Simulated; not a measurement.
**ZrGeSe: pressure against volume**

ZrGeSe, P4/nmm, a = 3.730 Å, c = 8.390 Å. The structure is a COD entry; whether it is the stable form wasn't checked. The program: PBE, PAW, 420 eV, Γ-centred 10×10×6 mesh on 6 atoms, Gaussian smearing 0.10 eV; no spin polarisation. Shape and atoms are relaxed at each volume; pressure is positive in compression.

```tsv
V (Å³/atom)	P (GPa)
17.123	?
17.707	12.20
18.290	7.43
18.874	3.40
19.458	-0.01
20.041	-2.79
20.625	-4.36
```

Question: Take V0 = 19.458 Å³/atom, count pressures from its P0 = -0.01 GPa, fit the third-order Birch–Murnaghan form to the other rows, and predict the missing pressure.

Answer: With the Eulerian strain f = ½[(V0/V)^(2/3) − 1] and y = (P − P0)/[3f(1 + 2f)^(5/2)], the form is the line y = B0 + 1.5 B0 (B0′ − 4) f. Rows (f, y): 0.03244, 107.2; 0.02107, 106.2; 0.01026, 105.3; -0.00974, 99.9; -0.01904, 83.9. Means f = 0.006998, y = 100.50; Σ(Δf)² = 0.001814, ΣΔfΔy = 0.7086; the slope is their ratio. y = 97.77 + 390.6 f GPa, so B0 = 97.8 GPa and B0′ = 4 + 2 × (390.6)/(3 × 97.77) = 6.66. At V = 17.123, f = 0.04448, y = 115.14 and P = 19.00 GPa. The run gave 17.85 GPa, so the fit is 1.15 GPa too high, 5.2 % of the span of the series, against an rms of 0.24 GPa on the fitted rows. The row lies outside the fitted range. A fourth-order term fitted to the same rows gives P = 16.42 GPa at this row's volume (the line 19.00, the run 17.85), no gain. With a term in f² added B0′ becomes 7.68, so this figure hangs on the form.

Cost: 7 runs of about 20 core-minutes in all, on Arm Neoverse V1 (shared hosts).